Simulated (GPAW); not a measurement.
# HgS (F-43m) in GPAW: convergence with k mesh

Aim: find how far k mesh must go before the results for HgS settle, at PBE+D3. This setting moves, with any that are tied to it; all else stays.

Program: GPAW 26.7.0. These are calculated values, not measurements. Logs are shortened: lines on timing, memory, paths and dates and some standing lists are left out, and cuts for length are marked. The log counts tension as positive stress, the text compression.

**1. The structure**

The structure is cubic, space group F-43m (No. 216). Conventional cell: a = 5.852 Å, b = 5.852 Å, c = 5.852 Å, α = 90.00°, β = 90.00°, γ = 90.00°. Hg (site symmetry -43m) has 4 S at 2.53 Å as nearest neighbours. S (site symmetry -43m) is surrounded by 4 Hg at 2.53 Å.

Measurements of this composition are mostly on another form, of space group No. 152.

**2. With k mesh 2 × 2 × 2**

The input, run.py:

```python
import json
import numpy as np
import spglib
from ase.calculators.mixing import SumCalculator
from ase.constraints import FixSymmetry
from ase.filters import FrechetCellFilter
from ase.io import write
from ase.optimize import BFGS
from ase.spacegroup import crystal
from ase.stress import full_3x3_to_voigt_6_stress, voigt_6_to_full_3x3_strain, voigt_6_to_full_3x3_stress
from ase.units import GPa
from dftd3.ase import DFTD3
from gpaw import GPAW, PW

# Hg 4a
# S 4c
atoms = crystal(['Hg', 'S'],
                basis=[[0.0, 0.0, 0.0],
                       [0.25, 0.25, 0.25]],
                spacegroup=216, setting=1,  # F-43m
                cellpar=[5.8517, 5.8517, 5.8517, 90.0, 90.0, 90.0],
                primitive_cell=True)

calc = GPAW(mode=PW(450),
            xc='PBE',
            kpts={'size': (2, 2, 2), 'gamma': True},
            occupations={'name': 'fermi-dirac', 'width': 0.05},
            nbands=18,
            convergence={'density': 1e-06, 'eigenstates': 1e-09},
            maxiter=150,
            symmetry={'tolerance': 0.001},
            txt='gpaw.txt')
atoms.calc = SumCalculator([calc, DFTD3(method='pbe', damping='d3zero')])
atoms.set_constraint(FixSymmetry(atoms))
BFGS(FrechetCellFilter(atoms), trajectory='relax.traj', logfile='-').run(fmax=0.005, steps=40)
atoms.set_constraint()
energy = atoms.get_potential_energy()
forces = atoms.get_forces()
stress = atoms.get_stress()
calc.write('gs.gpw')
write('result.traj', atoms)
print('Cell:', atoms.cell.cellpar().round(4))
print(atoms.get_scaled_positions().round(5))

gpts = tuple(int(n) for n in calc.get_number_of_grid_points())
cell = atoms.cell[:].T
dataset = spglib.get_symmetry((atoms.cell[:], atoms.get_scaled_positions(), atoms.numbers), symprec=1e-4)
rotations = [cell @ w @ np.linalg.inv(cell) for w in dataset['rotations']]
strains, clamped, relaxed = [], [], []
for v in [0, 3]:
    for e in (-0.01, 0.01):
        voigt = np.zeros(6)
        voigt[v] = e
        F = voigt_6_to_full_3x3_strain(voigt)
        a = atoms.copy()
        a.set_cell(atoms.cell[:] @ F, scale_atoms=True)
        c = GPAW(mode=PW(450),
                 xc='PBE',
                 kpts={'size': (2, 2, 2), 'gamma': True},
                 occupations={'name': 'fermi-dirac', 'width': 0.05},
                 nbands=18,
                 convergence={'density': 1e-06, 'eigenstates': 1e-09},
                 maxiter=150,
                 symmetry={'tolerance': 0.001},
                 gpts=gpts,
                 txt=f'strain-{v}{e:+.3f}.txt')
        a.calc = SumCalculator([c, DFTD3(method='pbe', damping='d3zero')])
        s0 = s1 = a.get_stress() - stress
        BFGS(a, logfile=None).run(fmax=0.003, steps=25)
        s1 = a.get_stress() - stress
        print(v, e, 'clamped', (s0 / GPa).round(3), 'relaxed', (s1 / GPa).round(3), flush=True)
        for R in rotations:  # images under the point group
            eps = R @ (F - np.eye(3)) @ R.T
            strains.append(full_3x3_to_voigt_6_stress(eps) * [1, 1, 1, 2, 2, 2])
            for s, rows in ((s0, clamped), (s1, relaxed)):
                rows.append(full_3x3_to_voigt_6_stress(R @ voigt_6_to_full_3x3_stress(s) @ R.T))

C0, C = (np.linalg.lstsq(np.array(strains), np.array(s), rcond=None)[0].T / GPa for s in (clamped, relaxed))
print('Clamped-ion Cij (GPa):')
print(C0.round(1))
print('Relaxed-ion Cij (GPa):')
print(C.round(1))
json.dump({'clamped': C0.tolist(), 'relaxed': C.tolist()}, open('elastic.json', 'w'))
```

Potentials or basis: GPAW PAW data sets (gpaw-data 1.2.1), pw.

Run with:

```bash
$ OMP_NUM_THREADS=1 python run.py
```

Wall time 37 s (1 thread of Arm Neoverse V1, shared host); peak memory 0.19 GiB.

Results:

- Free energy: -5.0113 eV
- Relaxed volume: 27.54 Å³/atom
- Relaxed cell: a = 4.271 Å, b = 4.271 Å, c = 4.271 Å, α = 60.00°, β = 60.00°, γ = 60.00°
- Space group after relaxing (to 0.05 Å): F-43m (No. 216)
- Pressure after relaxing: 0.0 GPa
- Band gap on the k mesh: none (metal or under the smearing width)
- Elastic constants C11, C12, C44: 44, 44, 10 GPa
- Voigt bulk modulus: 44 GPa
- Bulk modulus (Hill): 44 GPa
- Shear modulus (Hill): 4 GPa
- Young's modulus: 10 GPa
- Poisson's ratio (from the elastic constants): 0.46
- Dispersion energy per atom: -0.265 eV

**3. With k mesh 3 × 3 × 3**

Edit run.py of step 2 so:

```diff
@@ -25,3 +25,3 @@
             xc='PBE',
-            kpts={'size': (2, 2, 2), 'gamma': True},
+            kpts={'size': (3, 3, 3), 'gamma': True},
             occupations={'name': 'fermi-dirac', 'width': 0.05},
@@ -58,3 +58,3 @@
                  xc='PBE',
-                 kpts={'size': (2, 2, 2), 'gamma': True},
+                 kpts={'size': (3, 3, 3), 'gamma': True},
                  occupations={'name': 'fermi-dirac', 'width': 0.05},
```

Potentials or basis: GPAW PAW data sets (gpaw-data 1.2.1), pw.

Run with:

```bash
$ OMP_NUM_THREADS=1 python run.py
```

It took 46 s on 1 thread of Arm Neoverse V1, shared host; peak memory 0.2 GiB.

Results:

| Property | Result |
| --- | --- |
| Free energy | -5.7280 eV |
| Relaxed volume | 26.15 Å³/atom |
| Relaxed cell | a = 4.198 Å, b = 4.198 Å, c = 4.198 Å, α = 60.00°, β = 60.00°, γ = 60.00° |
| Space group after relaxing (to 0.05 Å) | F-43m (No. 216) |
| Pressure after relaxing | 0.0 GPa |
| Band gap on the k mesh | none (metal or under the smearing width) |
| Elastic constants C11, C12, C44 | 61, 53, 19 GPa |
| Voigt bulk modulus | 56 GPa |
| Bulk modulus (Hill) | 56 GPa |
| Shear modulus (Hill) | 10 GPa |
| Young's modulus | 29 GPa |
| Poisson's ratio (from the elastic constants) | 0.41 |
| Dispersion energy per atom | -0.285 eV |

**4. With k mesh 4 × 4 × 4**

Edit run.py of step 3 so:

```diff
@@ -25,3 +25,3 @@
             xc='PBE',
-            kpts={'size': (3, 3, 3), 'gamma': True},
+            kpts={'size': (4, 4, 4), 'gamma': True},
             occupations={'name': 'fermi-dirac', 'width': 0.05},
@@ -58,3 +58,3 @@
                  xc='PBE',
-                 kpts={'size': (3, 3, 3), 'gamma': True},
+                 kpts={'size': (4, 4, 4), 'gamma': True},
                  occupations={'name': 'fermi-dirac', 'width': 0.05},
```

Run with:

```bash
$ OMP_NUM_THREADS=1 python run.py
```

Run time: 84 s. Hardware: 1 thread of Arm Neoverse V1, shared host; peak memory 0.2 GiB.

It converged, with:

```yaml
Free_energy: -5.8659 eV
Relaxed_volume: 25.85 Å³/atom
Relaxed_cell: a = 4.181 Å, b = 4.181 Å, c = 4.181 Å, α = 60.00°, β = 60.00°, γ = 60.00°
Space_group_after_relaxing_to_0.05_Å: F-43m (No. 216)
Pressure_after_relaxing: 0.0 GPa
Band_gap_on_the_k_mesh: none (metal or under the smearing width)
Elastic_constants_C11_C12_C44: 65, 55, 19 GPa
Voigt_bulk_modulus: 58 GPa
Bulk_modulus_Hill: 58 GPa
Shear_modulus_Hill: 11 GPa
Young's_modulus: 32 GPa
Poisson's_ratio_from_the_elastic_constants: 0.41
Dispersion_energy_per_atom: -0.290 eV
```

**5. With k mesh 5 × 5 × 5**

Edit run.py of step 4 so:

```diff
@@ -25,3 +25,3 @@
             xc='PBE',
-            kpts={'size': (4, 4, 4), 'gamma': True},
+            kpts={'size': (5, 5, 5), 'gamma': True},
             occupations={'name': 'fermi-dirac', 'width': 0.05},
@@ -58,3 +58,3 @@
                  xc='PBE',
-                 kpts={'size': (4, 4, 4), 'gamma': True},
+                 kpts={'size': (5, 5, 5), 'gamma': True},
                  occupations={'name': 'fermi-dirac', 'width': 0.05},
```

Run with:

```bash
$ OMP_NUM_THREADS=1 python run.py
```

Run time: 1.9 min. Hardware: 1 thread of Arm Neoverse V1, shared host; peak memory 0.2 GiB.

The run converged. Its results:

| Property | Result |
| --- | --- |
| Free energy | -5.8988 eV |
| Relaxed volume | 25.76 Å³/atom |
| Relaxed cell | a = 4.177 Å, b = 4.177 Å, c = 4.177 Å, α = 60.00°, β = 60.00°, γ = 60.00° |
| Space group after relaxing (to 0.05 Å) | F-43m (No. 216) |
| Pressure after relaxing | 0.0 GPa |
| Band gap on the k mesh | none (metal or under the smearing width) |
| Elastic constants C11, C12, C44 | 66, 55, 20 GPa |
| Voigt bulk modulus | 59 GPa |
| Bulk modulus (Hill) | 59 GPa |
| Shear modulus (Hill) | 12 GPa |
| Young's modulus | 33 GPa |
| Poisson's ratio (from the elastic constants) | 0.41 |
| Dispersion energy per atom | -0.292 eV |

**6. With k mesh 6 × 6 × 6**

Edit run.py of step 5 so:

```diff
@@ -25,3 +25,3 @@
             xc='PBE',
-            kpts={'size': (5, 5, 5), 'gamma': True},
+            kpts={'size': (6, 6, 6), 'gamma': True},
             occupations={'name': 'fermi-dirac', 'width': 0.05},
@@ -58,3 +58,3 @@
                  xc='PBE',
-                 kpts={'size': (5, 5, 5), 'gamma': True},
+                 kpts={'size': (6, 6, 6), 'gamma': True},
                  occupations={'name': 'fermi-dirac', 'width': 0.05},
```

Potentials or basis: GPAW PAW data sets (gpaw-data 1.2.1), pw.

Run with:

```bash
$ OMP_NUM_THREADS=1 python run.py
```

Run time: 3.1 min. Hardware: 1 thread of Arm Neoverse V1, shared host; peak memory 0.24 GiB.

The run converged. Its results:

```yaml
Free_energy: -5.9081 eV
Relaxed_volume: 25.74 Å³/atom
Relaxed_cell: a = 4.175 Å, b = 4.175 Å, c = 4.175 Å, α = 60.00°, β = 60.00°, γ = 60.00°
Space_group_after_relaxing_to_0.05_Å: F-43m (No. 216)
Pressure_after_relaxing: 0.0 GPa
Band_gap_on_the_k_mesh: none (metal or under the smearing width)
Elastic_constants_C11_C12_C44: 67, 55, 20 GPa
Voigt_bulk_modulus: 59 GPa
Bulk_modulus_Hill: 59 GPa
Shear_modulus_Hill: 12 GPa
Young's_modulus: 34 GPa
Poisson's_ratio_from_the_elastic_constants: 0.40
Dispersion_energy_per_atom: -0.292 eV
```

**7. With k mesh 7 × 7 × 7**

Edit run.py of step 6 so:

```diff
@@ -25,3 +25,3 @@
             xc='PBE',
-            kpts={'size': (6, 6, 6), 'gamma': True},
+            kpts={'size': (7, 7, 7), 'gamma': True},
             occupations={'name': 'fermi-dirac', 'width': 0.05},
@@ -58,3 +58,3 @@
                  xc='PBE',
-                 kpts={'size': (6, 6, 6), 'gamma': True},
+                 kpts={'size': (7, 7, 7), 'gamma': True},
                  occupations={'name': 'fermi-dirac', 'width': 0.05},
```

Run with:

```bash
$ OMP_NUM_THREADS=1 python run.py
```

It took 4.1 min on 1 thread of Arm Neoverse V1, shared host; peak memory 0.26 GiB.

The run converged. Its results:

```yaml
Free_energy: -5.9112 eV
Relaxed_volume: 25.73 Å³/atom
Relaxed_cell: a = 4.175 Å, b = 4.175 Å, c = 4.175 Å, α = 60.00°, β = 60.00°, γ = 60.00°
Space_group_after_relaxing_to_0.05_Å: F-43m (No. 216)
Pressure_after_relaxing: 0.0 GPa
Band_gap_on_the_k_mesh: none (metal or under the smearing width)
Elastic_constants_C11_C12_C44: 67, 55, 20 GPa
Voigt_bulk_modulus: 59 GPa
Bulk_modulus_Hill: 59 GPa
Shear_modulus_Hill: 13 GPa
Young's_modulus: 35 GPa
Poisson's_ratio_from_the_elastic_constants: 0.40
Dispersion_energy_per_atom: -0.292 eV
```

**8. With k mesh 9 × 9 × 9**

Edit run.py of step 7 so:

```diff
@@ -25,3 +25,3 @@
             xc='PBE',
-            kpts={'size': (7, 7, 7), 'gamma': True},
+            kpts={'size': (9, 9, 9), 'gamma': True},
             occupations={'name': 'fermi-dirac', 'width': 0.05},
@@ -58,3 +58,3 @@
                  xc='PBE',
-                 kpts={'size': (7, 7, 7), 'gamma': True},
+                 kpts={'size': (9, 9, 9), 'gamma': True},
                  occupations={'name': 'fermi-dirac', 'width': 0.05},
```

Potentials or basis: GPAW PAW data sets (gpaw-data 1.2.1), pw.

Run with:

```bash
$ OMP_NUM_THREADS=1 python run.py
```

gpaw.txt:

```text
__  _  _
 | _ |_)|_||  |
 |__||  | ||/\| - 26.7.0

Input parameters:
  mode=PW(ecut=450.00000000000006),
  convergence={'density': 1e-06, 'eigenstates': 1e-09},
  kpts=MonkhorstPack(size=(9, 9, 9), gamma=True),
  maxiter=150,
  nbands=18,
  occupations=Occupations(name='fermi-dirac', width=0.05),
  symmetry=Symmetry(tolerance=0.001),
  xc=XC(name='PBE')

Diagonalizing LCAO Hamiltonian
Converting LCAO to pw mode

           S

       Hg

Atoms  # Å, Bohr magnetons
|   | symbol |        x |        y |        z |    initial magnetic moments |
|---|--------|----------|----------|----------|-----------------------------|
| 0 |     Hg | 0.000000 | 0.000000 | 0.000000 | ( 0.0000,  0.0000,  0.0000) |
| 1 |      S | 1.462925 | 1.462925 | 1.462925 | ( 0.0000,  0.0000,  0.0000) |

Unit cell  # Å
| periodic |        x |        y |        z |  lengths |    angles |
|----------|----------|----------|----------|----------|-----------|
|      yes | 0.000000 | 2.925850 | 2.925850 | 4.137777 | 60.000000 |
|      yes | 2.925850 | 0.000000 | 2.925850 | 4.137777 | 60.000000 |
|      yes | 2.925850 | 2.925850 | 0.000000 | 4.137777 | 60.000000 |
[... 216 lines left out ...]
Stress tensor  # eV/Ang^3
|         x |         y |         z |
|-----------|-----------|-----------|
| -0.027506 | -0.000000 | -0.000000 |
| -0.000000 | -0.027506 | -0.000000 |
| -0.000000 | -0.000000 | -0.027506 |

Forces  # eV/Ang
|        x |        y |        z |
|----------|----------|----------|
|  0.00000 | -0.00000 | -0.00000 |  # Hg   0
| -0.00000 |  0.00000 |  0.00000 |  # S    1

Interpolating wave functions to new cell

           S

       Hg

Atoms  # Å, Bohr magnetons
|   | symbol |         x |         y |         z |    initial magnetic moments |
|---|--------|-----------|-----------|-----------|-----------------------------|
| 0 |     Hg | -0.000000 | -0.000000 | -0.000000 | ( 0.0000,  0.0000,  0.0000) |
| 1 |      S |  1.465685 |  1.465685 |  1.465685 | ( 0.0000,  0.0000,  0.0000) |

Unit cell  # Å
| periodic |        x |        y |         z |  lengths |    angles |
|----------|----------|----------|-----------|----------|-----------|
|      yes | 0.000000 | 2.931370 |  2.931370 | 4.145584 | 60.000000 |
|      yes | 2.931370 | 0.000000 |  2.931370 | 4.145584 | 60.000000 |
|      yes | 2.931370 | 2.931370 | -0.000000 | 4.145584 | 60.000000 |

Number of symmetries: 24
Symmetry operations  # r_c * U_cc + t_c -> r_c
|    | kind |            matrix            |
|----|------|------------------------------|
|  0 |  E   |  1, 0, 0,  0, 1, 0,  0, 0, 1 |
|  1 |  σ   |  1, 0, 0,  0, 0, 1,  0, 1, 0 |
|  2 |  σ   |  1, 0,-1,  0, 1,-1,  0, 0,-1 |
|  3 |  C3  |  1, 0,-1,  0, 0,-1,  0, 1,-1 |
|  4 |  C3  |  1,-1, 0,  0,-1, 1,  0,-1, 0 |
|  5 |  σ   |  1,-1, 0,  0,-1, 0,  0,-1, 1 |
|  6 |  σ   |  0, 1, 0,  1, 0, 0,  0, 0, 1 |
|  7 |  C3  |  0, 1, 0,  0, 0, 1,  1, 0, 0 |
|  8 |  C2  |  0, 1,-1,  1, 0,-1,  0, 0,-1 |
[... 200 lines left out ...]
Stress tensor  # eV/Ang^3
|         x |         y |         z |
|-----------|-----------|-----------|
| -0.024979 | -0.000000 |  0.000000 |
| -0.000000 | -0.024979 |  0.000000 |
|  0.000000 |  0.000000 | -0.024979 |

Forces  # eV/Ang
|        x |        y |       z |
|----------|----------|---------|
|  0.00000 | -0.00000 | 0.00000 |  # Hg   0
| -0.00000 | -0.00000 | 0.00000 |  # S    1

Interpolating wave functions to new cell

           S
[... 230 lines left out ...]
Stress tensor  # eV/Ang^3
|         x |         y |         z |
|-----------|-----------|-----------|
| -0.016457 |  0.000000 | -0.000000 |
|  0.000000 | -0.016457 |  0.000000 |
| -0.000000 |  0.000000 | -0.016457 |

Forces  # eV/Ang
|       x |       y |        z |
|---------|---------|----------|
| 0.00000 | 0.00000 | -0.00000 |  # Hg   0
| 0.00000 | 0.00000 | -0.00000 |  # S    1

Interpolating wave functions to new cell

           S
[... 228 lines left out ...]
Stress tensor  # eV/Ang^3
|         x |         y |         z |
|-----------|-----------|-----------|
| -0.016127 | -0.000000 |  0.000000 |
| -0.000000 | -0.016127 |  0.000000 |
|  0.000000 |  0.000000 | -0.016127 |

Forces  # eV/Ang
|        x |        y |        z |
|----------|----------|----------|
| -0.00000 | -0.00000 | -0.00000 |  # Hg   0
| -0.00000 |  0.00000 | -0.00000 |  # S    1

# Writing to gs.gpw (mode='')
```

stdout:

```text
Step          Energy          fmax
BFGS:    0       -5.901798        0.263894
BFGS:    1       -5.905259        0.206140
BFGS:    2       -5.912267        0.007814
BFGS:    3       -5.912319        0.000004
Cell: [ 4.1747  4.1747  4.1747 60.     60.     60.    ]
[[0.   0.   0.  ]
 [0.25 0.25 0.25]]
0 -0.01 clamped [-0.688 -0.571 -0.571  0.     0.    -0.   ] relaxed [-0.688 -0.571 -0.571  0.     0.    -0.   ]
0 0.01 clamped [ 0.661  0.529  0.529 -0.    -0.     0.   ] relaxed [ 0.661  0.529  0.529 -0.    -0.     0.   ]
3 -0.01 clamped [-0.01  -0.013 -0.013 -0.5   -0.     0.   ] relaxed [ 0.     0.001  0.001 -0.204 -0.     0.   ]
3 0.01 clamped [-0.01  -0.013 -0.013  0.5    0.     0.   ] relaxed [ 0.001  0.001  0.001  0.204  0.    -0.   ]
Clamped-ion Cij (GPa):
[[67.4 55.  55.  -0.   0.  -0. ]
 [55.  67.4 55.  -0.   0.  -0. ]
 [55.  55.  67.4 -0.   0.  -0. ]
 [ 0.  -0.   0.  50.  -0.   0. ]
 [ 0.   0.  -0.   0.  50.  -0. ]
 [ 0.  -0.   0.   0.   0.  50. ]]
Relaxed-ion Cij (GPa):
[[67.4 55.  55.  -0.   0.  -0. ]
 [55.  67.4 55.  -0.   0.  -0. ]
 [55.  55.  67.4 -0.   0.  -0. ]
 [ 0.   0.   0.  20.4  0.  -0. ]
 [ 0.   0.  -0.  -0.  20.4 -0. ]
 [ 0.  -0.   0.   0.   0.  20.4]]
```

strain-0-0.010.txt:

```text
SCF iterations
|iter     | |      energy | eigst |  dens |
|---------|-|-------------|-------|-------|
|iter:   1| |   -5.635296 | -0.13 |       |
|iter:   2| |   -5.549495 | -1.94 | -1.29 |
|iter:   3| |   -5.297267 | -1.60 | -1.34 |
|iter:   4| |   -5.310111 | -2.54 | -1.86 |
|iter:   5| |   -5.316429 | -3.13 | -2.23 |
[... 43 lines left out ...]

No gap
No difference between direct/indirect transitions

Stress tensor  # eV/Ang^3
|         x |         y |         z |
|-----------|-----------|-----------|
| -0.020749 | -0.000000 |  0.000000 |
| -0.000000 | -0.020005 |  0.000000 |
|  0.000000 |  0.000000 | -0.020005 |

Forces  # eV/Ang
|        x |       y |        z |
|----------|---------|----------|
|  0.00000 | 0.00000 |  0.00000 |  # Hg   0
| -0.00000 | 0.00000 | -0.00000 |  # S    1
```

Run time: 7.6 min. Hardware: 1 thread of Arm Neoverse V1, shared host; peak memory 0.28 GiB.

What came out:

- Free energy: -5.9126 eV
- Relaxed volume: 25.72 Å³/atom
- Relaxed cell: a = 4.175 Å, b = 4.175 Å, c = 4.175 Å, α = 60.00°, β = 60.00°, γ = 60.00°
- Space group after relaxing (to 0.05 Å): F-43m (No. 216)
- Pressure after relaxing: 0.0 GPa
- Band gap on the k mesh: none (metal or under the smearing width)
- Elastic constants C11, C12, C44: 67, 55, 20 GPa
- Voigt bulk modulus: 59 GPa
- Bulk modulus (Hill): 59 GPa
- Shear modulus (Hill): 13 GPa
- Young's modulus: 36 GPa
- Poisson's ratio (from the elastic constants): 0.40
- Dispersion energy per atom: -0.292 eV

**9. The series at a glance**

```
   k mesh  energy less the tightest run, at zero smearing (meV/atom)  SCF cycles  CPU time (s)  peak memory (GiB)
2 × 2 × 2                                                     456.50          11            37               0.19
3 × 3 × 3                                                      93.92          11            46                0.2
4 × 4 × 4                                                      23.96          11            84                0.2
5 × 5 × 5                                                       7.15          11           120                0.2
6 × 6 × 6                                                       2.36          11           190               0.24
7 × 7 × 7                                                       0.76          11           240               0.26
9 × 9 × 9                                                       0.00          11           450               0.28
```

Against the tightest run, the energy stays within 1 meV/atom from 7 × 7 × 7 on. Meshes of other sizes hit other points, so gaps and Fermi surfaces needn't settle smoothly. The tightest run that finished is the yardstick and may itself not be fully converged.

Caveats: the cutoff is short for stress and forces, so pressures can be off by a GPa or more; the density grid can change from cell to cell, which puts small steps into energies and stress; elastic constants of metals need much finer meshes, so these are rough; pairwise dispersion overbinds metals, which lowers pressure and volume.
